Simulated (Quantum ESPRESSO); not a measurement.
# SiO2 (P4_2/mnm) in Quantum ESPRESSO: further runs, part 2 of 4

Quantum ESPRESSO 7.5. The steps go on from the part before.

**3. Phonons, PBE**

pw.in reads:

```
&CONTROL
  calculation = 'scf'
  prefix = 'pwscf'
  outdir = './tmp'
  pseudo_dir = './pseudo'
  tprnfor = .true.
  tstress = .true.
  disk_io = 'low'
/
&SYSTEM
  ibrav = 0
  celldm(1) = 8
  nat = 6
  ntyp = 2
  ecutwfc = 84
  nbnd = 24
  occupations = 'smearing'
  smearing = 'fd'
  degauss = 0.00367493
/
&ELECTRONS
  conv_thr = 1.2d-09
  electron_maxstep = 120
  mixing_beta = 0.5
/
ATOMIC_SPECIES
Si    28.0850 Si.upf
O     15.9990 O.upf
CELL_PARAMETERS alat
  0.9999412561570   0.0000000000000   0.0000000000000
  0.0000000000000   0.9999412561570   0.0000000000000
  0.0000000000000   0.0000000000000   0.6362459835061
ATOMIC_POSITIONS crystal
Si     0.0000000000    0.0000000000    0.0000000000
Si     0.5000000000    0.5000000000    0.5000000000
O      0.8068390000    0.1931610000    0.5000000000
O      0.3068390000    0.3068390000    0.0000000000
O      0.1931610000    0.8068390000    0.5000000000
O      0.6931610000    0.6931610000    0.0000000000
K_POINTS automatic
2 2 4 1 1 1
```

relax.in reads:

```
&CONTROL
  calculation = 'vc-relax'
  prefix = 'pwscf'
  outdir = './tmp'
  pseudo_dir = './pseudo'
  tprnfor = .true.
  tstress = .true.
  disk_io = 'low'
  nstep = 40
  forc_conv_thr = 0.0001
  etot_conv_thr = 1d-06
/
&SYSTEM
  ibrav = 0
  celldm(1) = 8
  nat = 6
  ntyp = 2
  ecutwfc = 84
  nbnd = 24
  occupations = 'smearing'
  smearing = 'fd'
  degauss = 0.00367493
/
&ELECTRONS
  conv_thr = 1.2d-09
  electron_maxstep = 120
  mixing_beta = 0.5
/
&IONS
  ion_dynamics = 'bfgs'
/
&CELL
  cell_dynamics = 'bfgs'
  press = 0
  press_conv_thr = 0.2
/
ATOMIC_SPECIES
Si    28.0850 Si.upf
O     15.9990 O.upf
CELL_PARAMETERS alat
  0.9999412561570   0.0000000000000   0.0000000000000
  0.0000000000000   0.9999412561570   0.0000000000000
  0.0000000000000   0.0000000000000   0.6362459835061
ATOMIC_POSITIONS crystal
Si     0.0000000000    0.0000000000    0.0000000000
Si     0.5000000000    0.5000000000    0.5000000000
O      0.8068390000    0.1931610000    0.5000000000
O      0.3068390000    0.3068390000    0.0000000000
O      0.1931610000    0.8068390000    0.5000000000
O      0.6931610000    0.6931610000    0.0000000000
K_POINTS automatic
2 2 4 1 1 1
```

scf2.in reads:

```
&CONTROL
  calculation = 'scf'
  prefix = 'pwscf'
  outdir = './tmp'
  pseudo_dir = './pseudo'
  tprnfor = .true.
  tstress = .true.
  disk_io = 'low'
/
&SYSTEM
  ibrav = 0
  celldm(1) = 8
  nat = 6
  ntyp = 2
  ecutwfc = 84
  nbnd = 24
  occupations = 'fixed'
/
&ELECTRONS
  conv_thr = 1d-13
  electron_maxstep = 120
  mixing_beta = 0.5
  startingpot = 'file'
  startingwfc = 'file'
/
ATOMIC_SPECIES
Si    28.0850 Si.upf
O     15.9990 O.upf
CELL_PARAMETERS alat
  0.9989680562263   0.0000000000000   0.0000000000000
  0.0000000000000   0.9989680562263   0.0000000000000
  0.0000000000000   0.0000000000000   0.6350295219659
ATOMIC_POSITIONS crystal
Si     0.0000000000    0.0000000000    0.0000000000
Si     0.5000000000    0.5000000000    0.5000000000
O      0.8067748641    0.1932251359    0.5000000000
O      0.3067748641    0.3067748641    0.0000000000
O      0.1932251359    0.8067748641    0.5000000000
O      0.6932251359    0.6932251359    0.0000000000
K_POINTS automatic
2 2 4 1 1 1
```

ph.in reads:

```
phonons of SiO2
&INPUTPH
  prefix = 'pwscf'
  outdir = './tmp'
  tr2_ph = 1d-18
  fildyn = 'dyn'
  niter_ph = 90
  alpha_mix(1) = 0.7
  epsil = .true.
/
0.0000000000 0.0000000000 0.0000000000
```

dynmat.in reads:

```
&INPUT
  fildyn = 'dyn'
  asr = 'crystal'
  lperm = .true.
  filout = 'dynmat.disp'
  fileig = 'dynmat.eig'
/
```

dynmat_lo.in reads:

```
&INPUT
  fildyn = 'dyn'
  asr = 'crystal'
  filout = 'dynmat_lo.disp'
  fileig = 'dynmat_lo.eig'
  q(1) = 0
  q(2) = 0
  q(3) = 1
/
```

Potentials or basis: PseudoDojo 0.4.1 SR PBE standard.

Started as:

```console
OMP_NUM_THREADS=1 pw.x -in pw.in > pw.out
OMP_NUM_THREADS=1 pw.x -in relax.in > relax.out
OMP_NUM_THREADS=1 pw.x -in scf2.in > scf2.out
OMP_NUM_THREADS=1 ph.x -in ph.in > ph.out
OMP_NUM_THREADS=1 dynmat.x -in dynmat.in > dynmat.out
OMP_NUM_THREADS=1 dynmat.x -in dynmat_lo.in > dynmat_lo.out
```

pw.out:

```text
This program is part of the open-source Quantum ESPRESSO suite
     for quantum simulation of materials; please cite
[... 9 lines left out ...]
     --------------------
     sticks:   dense  smooth     PW     G-vecs:    dense   smooth      PW
     Sum        1709    1709    481                33889    33889    5039

     Using Slab Decomposition

     bravais-lattice index     =            0
     lattice parameter (alat)  =       8.0000  a.u.
     unit-cell volume          =     325.7197 (a.u.)^3
     number of atoms/cell      =            6
     number of atomic types    =            2
     number of electrons       =        32.00
     number of Kohn-Sham states=           24
     kinetic-energy cutoff     =      84.0000  Ry
     charge density cutoff     =     336.0000  Ry
     scf convergence threshold =      1.2E-09
     mixing beta               =       0.5000
     number of iterations used =            8  plain     mixing
     Exchange-correlation= PBE
                           (   1   4   3   4   0   0   0)

     celldm(1)=   8.000000  celldm(2)=   0.000000  celldm(3)=   0.000000
     celldm(4)=   0.000000  celldm(5)=   0.000000  celldm(6)=   0.000000

     crystal axes: (cart. coord. in units of alat)
               a(1) = (   0.999941   0.000000   0.000000 )
               a(2) = (   0.000000   0.999941   0.000000 )
               a(3) = (   0.000000   0.000000   0.636246 )

[... 50 lines left out ...]

     Initial potential from superposition of free atoms

     starting charge      31.9988, renormalised to      32.0000
     Starting wfcs are   24 randomized atomic wfcs

     Self-consistent Calculation

     iteration #  1     ecut=    84.00 Ry     beta= 0.50
     Davidson diagonalization with overlap
     ethr =  1.00E-02,  avg # of iterations =  3.0

     total energy              =    -149.42949561 Ry
     estimated scf accuracy    <       1.11393972 Ry
[... 57 lines left out ...]
     iteration # 10     ecut=    84.00 Ry     beta= 0.50
     Davidson diagonalization with overlap
     ethr =  2.86E-11,  avg # of iterations =  2.0

     End of self-consistent calculation

          k = 0.2500 0.2500 0.1965 (  4234 PWs)   bands (ev):

   -11.3502  -9.7726  -8.7309  -8.0775   0.4663   2.3602   3.9594   4.6256
     5.2492   5.4393   6.4130   6.4481   6.8520   7.9881   8.5780   9.2783
    16.8376  18.1315  19.2236  20.0089  21.1939  22.0775  22.5885  23.3877

          k = 0.2500 0.2500 0.5894 (  4231 PWs)   bands (ev):

   -10.0796  -9.1656  -8.1446  -8.0784   0.1641   1.2600   2.5482   3.0664
     3.4220   4.9640   5.2476   6.8970   7.0856   7.8245   8.0490   8.6894
    17.6177  18.4611  20.3376  21.6094  22.2361  22.2771  23.0821  23.5511

     the Fermi energy is    15.0757 ev

!    total energy              =    -149.73818893 Ry
     estimated scf accuracy    <          1.7E-11 Ry
     smearing contrib. (-TS)   =      -0.00000000 Ry
     internal energy E=F+TS    =    -149.73818893 Ry

     The total energy is F=E-TS. E is the sum of the following terms:
     one-electron contribution =     -14.91583047 Ry
     hartree contribution      =      32.00651979 Ry
     xc contribution           =     -40.58170575 Ry
     ewald contribution        =    -126.24717250 Ry

     convergence has been achieved in  10 iterations

     Forces acting on atoms (cartesian axes, Ry/au):

     atom    1 type  1   force =     0.00000000    0.00000000   -0.00000000
     atom    2 type  1   force =     0.00000000    0.00000000    0.00000000
     atom    3 type  2   force =     0.00014941   -0.00014941   -0.00000000
     atom    4 type  2   force =     0.00014941    0.00014941   -0.00000000
     atom    5 type  2   force =    -0.00014941    0.00014941    0.00000000
     atom    6 type  2   force =    -0.00014941   -0.00014941    0.00000000

     Total force =     0.000423     Total SCF correction =     0.000009

     Computing stress (Cartesian axis) and pressure

          total   stress  (Ry/bohr**3)                   (kbar)     P=      -11.66
  -0.00006287   0.00000000   0.00000000           -9.25        0.00        0.00
   0.00000000  -0.00006287   0.00000000            0.00       -9.25        0.00
   0.00000000   0.00000000  -0.00011214            0.00        0.00      -16.50

=------------------------------------------------------------------------------=
   JOB DONE.
=------------------------------------------------------------------------------=
```

relax.out:

```text
This program is part of the open-source Quantum ESPRESSO suite
     for quantum simulation of materials; please cite
[... 9 lines left out ...]
     --------------------
     sticks:   dense  smooth     PW     G-vecs:    dense   smooth      PW
     Sum        1709    1709    481                33889    33889    5039
[... 790 lines left out ...]
  -0.00000149   0.00000000   0.00000000           -0.22        0.00        0.00
   0.00000000  -0.00000149   0.00000000            0.00       -0.22        0.00
   0.00000000   0.00000000   0.00000008            0.00        0.00        0.01

=------------------------------------------------------------------------------=
   JOB DONE.
=------------------------------------------------------------------------------=
```

Wall time 2.2 min (1 thread of Intel Xeon 6975P-C (Granite Rapids), shared host); peak memory 0.08 GiB.

What came out:

| Item | Value |
| --- | --- |
| Free energy | -2037.2925 eV |
| Relaxed volume | 8.01 Å³/atom |
| Relaxed cell | a = 4.229 Å, b = 4.229 Å, c = 2.688 Å, α = 90.00°, β = 90.00°, γ = 90.00° |
| Space group after relaxing (to 0.05 Å) | P4_2/mnm (No. 136) |
| Pressure after relaxing | 0.0 GPa |
| Electronic dielectric tensor (diagonal) | 3.35, 3.35, 3.46 |
| Born charges (mean of the diagonal) | Si +3.91; O -1.93 e |
| Highest phonon frequency at Γ, LO-TO splitting left out | 909 cm⁻¹ |
| Static dielectric tensor (diagonal) | 12.46, 12.46, 9.01 |

Forces on the atoms (eV/Å):
```
Si   0.000  0.000  0.000
Si   0.000  0.000  0.000
O   -0.002  0.002  0.000
O   -0.002 -0.002  0.000
O    0.002 -0.002  0.000
O    0.002  0.002  0.000
```

The path:
```tsv
step	energy change (eV)	largest force (eV/Å)	pressure (GPa)	volume (Å³)
1	0.0000	0.0054	-1.17	48.27
2	-0.0005	0.0300	0.68	47.98
3	-0.0007	0.0049	-0.01	48.08
4	-0.0007	0.0024	-0.01	48.08
```

Final structure:
```xyz
6
Lattice="4.2290 0.0000 0.0000 0.0000 4.2290 0.0000 0.0000 0.0000 2.6883" Properties=species:S:1:pos:R:3 pbc="T T T"
Si    0.0000    0.0000    0.0000
Si    2.1145    2.1145    1.3442
O     3.4119    0.8172    1.3442
O     1.2974    1.2974    0.0000
O     0.8172    3.4119    1.3442
O     2.9317    2.9317    0.0000
```

Phonon frequencies in cm⁻¹ (negative: imaginary):
```tsv
q point	frequencies
(0.000, 0.000, 0.000)	-12 -12 38 220 373 435 435 540 540 567 567 577 635 721 733 801 801 909
```

Electronic dielectric tensor:
```
3.35 0.00 0.00
0.00 3.35 0.00
0.00 0.00 3.46
```

Born effective charge tensors (e):
atom 1, Si
```
3.83 0.40 0.00
0.40 3.83 0.00
0.00 0.00 4.08
```
atom 2, Si
```
 3.83 -0.40  0.00
-0.40  3.83  0.00
 0.00  0.00  4.08
```
atom 3, O
```
-1.90  0.58  0.00
 0.58 -1.90  0.00
 0.00  0.00 -1.98
```
atom 4, O
```
-1.90 -0.58  0.00
-0.58 -1.90  0.00
 0.00  0.00 -1.98
```
atom 5, O
```
-1.90  0.58  0.00
 0.58 -1.90  0.00
 0.00  0.00 -1.98
```
atom 6, O
```
-1.90 -0.58  0.00
-0.58 -1.90  0.00
 0.00  0.00 -1.98
```

Optical modes at Γ, degenerate ones joined, polar ones without the macroscopic field:
```
cm⁻¹  components  symmetry  active in  IR intensity, summed ((D/Å)²/amu)
 220           1       B1g      Raman                               0.00
 373           1       B1u     silent                               0.00
 435           2        Eu         IR                              69.57
 540           2        Eu         IR                               2.58
 567           2        Eg      Raman                               0.00
 577           1       A2g     silent                               0.00
 634           1       A2u         IR                              50.30
 721           1       A1g      Raman                               0.00
 733           1       B1u     silent                               0.00
 801           2        Eu         IR                              22.24
 909           1       B2g      Raman                               0.00
```

Zone-centre frequencies without and with the macroscopic field along z (cm⁻¹):
```
                                               optical modes in rising order
       without   220 373 435 435 540 540 567 567 577 634 721 733 801 801 909
with the field  220 373 435 435 540 540 567 567 577 721 733 801 801 909 1023
```

Static dielectric tensor, electrons and zone-centre modes:
```
12.46  0.00  0.00
 0.00 12.46  0.00
 0.00  0.00  9.01
```

Caveat: the k mesh is coarse (spacing up to 0.74 Å⁻¹), so the values aren't converged; the mesh is thin for the dielectric tensor, Born charges and intensities, which usually come out too large; before the sum rule the acoustic modes lie tens of cm⁻¹ from zero, a sign that the density grid also shifts the optical modes; the Born charges break their sum rule by 0.10 e, a sign of too thin a mesh.

**4. Phonons, PBE, target pressure 3 GPa, at which the enthalpy is minimised**

pw.in is that of step 3.

Edit relax.in of step 3 so:

```diff
@@ -33,3 +33,3 @@
   cell_dynamics = 'bfgs'
-  press = 0
+  press = 30
   press_conv_thr = 0.2
```

scf2.in reads:

```
&CONTROL
  calculation = 'scf'
  prefix = 'pwscf'
  outdir = './tmp'
  pseudo_dir = './pseudo'
  tprnfor = .true.
  tstress = .true.
  disk_io = 'low'
/
&SYSTEM
  ibrav = 0
  celldm(1) = 8
  nat = 6
  ntyp = 2
  ecutwfc = 84
  nbnd = 24
  occupations = 'fixed'
/
&ELECTRONS
  conv_thr = 1d-13
  electron_maxstep = 120
  mixing_beta = 0.5
  startingpot = 'file'
  startingwfc = 'file'
/
ATOMIC_SPECIES
Si    28.0850 Si.upf
O     15.9990 O.upf
CELL_PARAMETERS alat
  0.9943487777508   0.0000000000000   0.0000000000000
  0.0000000000000   0.9943487777508   0.0000000000000
  0.0000000000000   0.0000000000000   0.6338263931522
ATOMIC_POSITIONS crystal
Si     0.0000000000    0.0000000000    0.0000000000
Si     0.5000000000    0.5000000000    0.5000000000
O      0.8062560619    0.1937439381    0.5000000000
O      0.3062560619    0.3062560619    0.0000000000
O      0.1937439381    0.8062560619    0.5000000000
O      0.6937439381    0.6937439381    0.0000000000
K_POINTS automatic
2 2 4 1 1 1
```

ph.in is that of step 3.

dynmat.in is that of step 3.

dynmat_lo.in is that of step 3.

Potentials or basis: PseudoDojo 0.4.1 SR PBE standard.

Started as:

```console
OMP_NUM_THREADS=1 pw.x -in pw.in > pw.out
OMP_NUM_THREADS=1 pw.x -in relax.in > relax.out
OMP_NUM_THREADS=1 pw.x -in scf2.in > scf2.out
OMP_NUM_THREADS=1 ph.x -in ph.in > ph.out
OMP_NUM_THREADS=1 dynmat.x -in dynmat.in > dynmat.out
OMP_NUM_THREADS=1 dynmat.x -in dynmat_lo.in > dynmat_lo.out
```

pw.out:

```text
This program is part of the open-source Quantum ESPRESSO suite
     for quantum simulation of materials; please cite
[... 9 lines left out ...]
     --------------------
     sticks:   dense  smooth     PW     G-vecs:    dense   smooth      PW
     Sum        1709    1709    481                33889    33889    5039

     Using Slab Decomposition

     bravais-lattice index     =            0
     lattice parameter (alat)  =       8.0000  a.u.
     unit-cell volume          =     325.7197 (a.u.)^3
     number of atoms/cell      =            6
     number of atomic types    =            2
     number of electrons       =        32.00
     number of Kohn-Sham states=           24
     kinetic-energy cutoff     =      84.0000  Ry
     charge density cutoff     =     336.0000  Ry
[... 146 lines left out ...]

          k = 0.2500 0.2500 0.5894 (  4231 PWs)   bands (ev):

   -10.0796  -9.1656  -8.1446  -8.0784   0.1641   1.2600   2.5482   3.0664
     3.4220   4.9640   5.2476   6.8970   7.0856   7.8245   8.0490   8.6894
    17.6177  18.4611  20.3376  21.6094  22.2361  22.2771  23.0821  23.5511

     the Fermi energy is    15.0757 ev

!    total energy              =    -149.73818893 Ry
     estimated scf accuracy    <          1.7E-11 Ry
     smearing contrib. (-TS)   =      -0.00000000 Ry
     internal energy E=F+TS    =    -149.73818893 Ry

     The total energy is F=E-TS. E is the sum of the following terms:
     one-electron contribution =     -14.91583047 Ry
     hartree contribution      =      32.00651979 Ry
     xc contribution           =     -40.58170575 Ry
     ewald contribution        =    -126.24717250 Ry

     convergence has been achieved in  10 iterations

     Forces acting on atoms (cartesian axes, Ry/au):

     atom    1 type  1   force =     0.00000000    0.00000000   -0.00000000
     atom    2 type  1   force =     0.00000000    0.00000000    0.00000000
     atom    3 type  2   force =     0.00014941   -0.00014941   -0.00000000
     atom    4 type  2   force =     0.00014941    0.00014941   -0.00000000
     atom    5 type  2   force =    -0.00014941    0.00014941    0.00000000
     atom    6 type  2   force =    -0.00014941   -0.00014941   -0.00000000

     Total force =     0.000423     Total SCF correction =     0.000009

     Computing stress (Cartesian axis) and pressure

          total   stress  (Ry/bohr**3)                   (kbar)     P=      -11.66
  -0.00006287   0.00000000   0.00000000           -9.25        0.00        0.00
   0.00000000  -0.00006287   0.00000000            0.00       -9.25        0.00
   0.00000000   0.00000000  -0.00011214            0.00        0.00      -16.50

=------------------------------------------------------------------------------=
   JOB DONE.
=------------------------------------------------------------------------------=
```

Run time: 1.8 min. Hardware: 1 thread of Intel Xeon 6975P-C (Granite Rapids), shared host; peak memory 0.09 GiB.

What came out:

```
Free energy                                             : -2037.2875 eV
Relaxed volume                                          : 7.92 Å³/atom
Relaxed cell                                            : a = 4.209 Å, b = 4.209 Å, c = 2.683 Å, α = 90.00°, β = 90.00°, γ = 90.00°
Space group after relaxing (to 0.05 Å)                  : P4_2/mnm (No. 136)
Pressure after relaxing                                 : 3.0 GPa
Electronic dielectric tensor (diagonal)                 : 3.33, 3.33, 3.45
Born charges (mean of the diagonal)                     : Si +3.90; O -1.93 e
Highest phonon frequency at Γ, LO-TO splitting left out : 922 cm⁻¹
Static dielectric tensor (diagonal)                     : 11.89, 11.89, 8.93
```

The path:
| step | energy change (eV) | largest force (eV/Å) | pressure (GPa) | volume (Å³) |
| --- | --- | --- | --- | --- |
| 1 | 0.0000 | 0.0054 | -1.17 | 48.27 |
| 2 | 0.0134 | 0.1380 | 5.48 | 47.25 |
| 3 | 0.0035 | 0.0405 | 2.93 | 47.59 |
| 4 | 0.0036 | 0.0186 | 2.92 | 47.58 |
| 5 | 0.0041 | 0.0003 | 3.00 | 47.55 |
| 6 | 0.0042 | 0.0000 | 3.00 | 47.55 |

Final structure:
```
CELL_PARAMETERS angstrom
4.20949 0.00000 0.00000
0.00000 4.20949 0.00000
0.00000 0.00000 2.68325
ATOMIC_POSITIONS crystal
Si 0.00000 0.00000 0.00000
Si 0.50000 0.50000 0.50000
O 0.80626 0.19374 0.50000
O 0.30626 0.30626 0.00000
O 0.19374 0.80626 0.50000
O 0.69374 0.69374 0.00000
```

Phonon frequencies in cm⁻¹ (negative: imaginary):
```csv
q point,frequencies
"(0.000, 0.000, 0.000)",-17 -17 38 216 376 446 446 555 555 574 574 583 641 731 743 807 807 922
```

Electronic dielectric tensor:
```
3.33 0.00 0.00
0.00 3.33 0.00
0.00 0.00 3.45
```

Born effective charge tensors (e):
atom 1, Si
```
3.82 0.39 0.00
0.39 3.82 0.00
0.00 0.00 4.07
```
atom 2, Si
```
 3.82 -0.39  0.00
-0.39  3.82  0.00
 0.00  0.00  4.07
```
atom 3, O
```
-1.90  0.57  0.00
 0.57 -1.90  0.00
 0.00  0.00 -1.98
```
atom 4, O
```
-1.90 -0.57  0.00
-0.57 -1.90  0.00
 0.00  0.00 -1.98
```
atom 5, O
```
-1.90  0.57  0.00
 0.57 -1.90  0.00
 0.00  0.00 -1.98
```
atom 6, O
```
-1.90 -0.57  0.00
-0.57 -1.90  0.00
 0.00  0.00 -1.98
```

Optical modes at Γ, degenerate ones joined, polar ones without the macroscopic field:
```tsv
cm⁻¹	components	symmetry	active in	IR intensity, summed ((D/Å)²/amu)
216	1	B1g	Raman	0.00
376	1	B1u	silent	0.00
446	2	Eu	IR	65.38
555	2	Eu	IR	5.28
574	2	Eg	Raman	0.00
583	1	A2g	silent	0.00
641	1	A2u	IR	50.17
731	1	A1g	Raman	0.00
743	1	B1u	silent	0.00
807	2	Eu	IR	23.32
922	1	B2g	Raman	0.00
```

Zone-centre frequencies without and with the macroscopic field along z (cm⁻¹):
|  | optical modes in rising order |
| --- | --- |
| without | 216 376 446 446 555 555 574 574 583 641 731 743 807 807 922 |
| with the field | 216 376 446 446 555 555 574 574 583 731 743 807 807 922 1031 |

Static dielectric tensor, electrons and zone-centre modes:
```
11.89  0.00  0.00
 0.00 11.89  0.00
 0.00  0.00  8.93
```

Caveat: the k mesh is coarse (spacing up to 0.74 Å⁻¹), so the values aren't converged; the mesh is thin for the dielectric tensor, Born charges and intensities, which usually come out too large; before the sum rule the acoustic modes lie tens of cm⁻¹ from zero, a sign that the density grid also shifts the optical modes; the Born charges break their sum rule by 0.10 e, a sign of too thin a mesh.

(Part 2 of 4 ends here.)
